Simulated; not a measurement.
**BiO: the effect of functional**

Crystal: BiO.

```xyz
2
Lattice="2.0391 1.1773 3.1836 -2.0391 1.1773 3.1836 0.0000 -2.3546 3.1836" Properties=species:S:1:pos:R:3 pbc="T T T"
Bi    0.0000    0.0000    0.0695
O     0.0000    0.0000    2.5570
```

The cell comes from a database or a generator and needn't be the stable form of this composition.

The cell isn't the ideal one: volume scaled by 1.06.

Alike in all runs:

```yaml
Program: an electronic-structure code
Task: single point
Potentials_or_basis: built-in PAW
k_mesh: 8 × 8 × 8
Occupations: fermi-dirac, width 0.05 eV
Spin: no spin polarisation
```

```csv
functional,cutoff,pressure (GPa)
LDA,420 eV (not typed: the program's choice for these potentials),-8.6
PBEsol,420 eV (not typed: the program's choice for these potentials),?
r2SCAN,500 eV (not typed: the program's choice for these potentials),-5.9
```

**Question.** What does the run with functional PBEsol give?

**Answer.** Pressure -6.7 GPa.

Caveats: an odd number of electrons without spin polarisation forces a metal; a magnetic or distorted state may lie lower; the PAW data sets come from PBE, with cores solved anew for the run's functional, which leaves a small shift of forces and pressure.

Wall time of the runs with 2 atoms in the input: LDA single point, 3.8 s; PBEsol single point, 3.9 s; r2SCAN single point, 12 s. They ran on 2 threads of Intel Xeon at 2.5 GHz (Skylake/Cascade Lake). This isn't a like-for-like benchmark. The hosts were shared, so the times are rough. The program was a development build.
